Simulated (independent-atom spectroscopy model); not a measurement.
Simulated microprobe data: single-scattering Monte Carlo (8000 tracks, Dirac elastic cross sections, Joy-Luo stopping), k-ratios against notional pure-element standards, absorption on the way out, no fluorescence or Coster-Kronig feeding. H to Be give no line.

Task: At 20 keV and take-off angle 40° a compound of density 8.837 g/cm³ gives the k-ratios Co Kα 0.326, Te Lα 0.654. It holds only these elements. What is its simplest formula?

Result: The composition follows by iterating the matrix correction: CoTe, with mass fractions Co 31.6 %, Te 68.4 %. The matrix corrections, mass fraction over k-ratio, are Co 0.97, Te 1.05; the escaping fractions of the generated X-rays are Co 0.90, Te 0.86.

Run: 0.85 s of CPU time on 1 thread of Intel(R) Xeon(R) Processor @ 2.60GHz (shared host), peak memory 0.87 GiB. The time includes the standards where they had not yet been cached.
